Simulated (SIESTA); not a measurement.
ThP:

```xyz
2
Lattice="0.0000 2.9120 2.9120 2.9120 0.0000 2.9120 2.9120 2.9120 0.0000" Properties=species:S:1:pos:R:3 pbc="T T T"
Th    2.9120    2.9120    2.9120
P     0.0000    0.0000    0.0000
```

* Program: SIESTA 5.4.2
* Task: relaxation of cell and atoms
* Functional: optB88-vdW
* Potentials or basis: SG15 1.2 with unnamed-code NC actinides (PBE files) or PseudoDojo by element
* Basis: DZP (energy shift 0.003 Ry; two zetas on semicore shells)
* Grid cutoff: 1200 Ry
* Energy shift: 0.003 Ry
* k mesh: 6 × 6 × 6
* Occupations: fermi-dirac, width 0.05 eV
* Spin: no spin polarisation

At the start: pressure 8.2 GPa; volume 24.69 Å³/atom.

Question: Where does the relaxation end?

Answer: Over 5 steps the energy falls by 46.0 meV/atom and the volume is 26.69 Å³/atom (+8.1 %); space group Fm-3m (No. 225, to 0.05 Å).

Step by step:
```tsv
step	energy change (eV)	largest force (eV/Å)	pressure (GPa)	volume (Å³)
1	0.0000	0.0000	8.23	49.39
2	-0.0149	0.0000	7.10	49.70
3	-0.0788	0.0000	3.02	51.77
4	-0.0919	0.0000	0.13	53.29
5	-0.0920	0.0000	-0.05	53.37
```

Final structure:
```
Th P
1.0
    -0.00002    2.98835    2.98835
     2.98835   -0.00002    2.98835
     2.98835    2.98835   -0.00002
Th P
1 1
Direct
  0.50000 0.50000 0.50000
  0.00000 0.00000 0.00000
```

Caveat: short orbitals over semicore shells can move pressures by several GPa; the potentials were made for another functional, which shifts forces and pressure; the basis of atomic orbitals isn't converged, which shifts pressures, moduli and gaps.

The optB88-vdW cell relaxation behind this (2 atoms in its input) took 9.2 min on one thread of Arm Neoverse V2. The command was `siesta ThP.fdf > ThP.out 2>&1`. The host was shared with other jobs, which can slow a run.
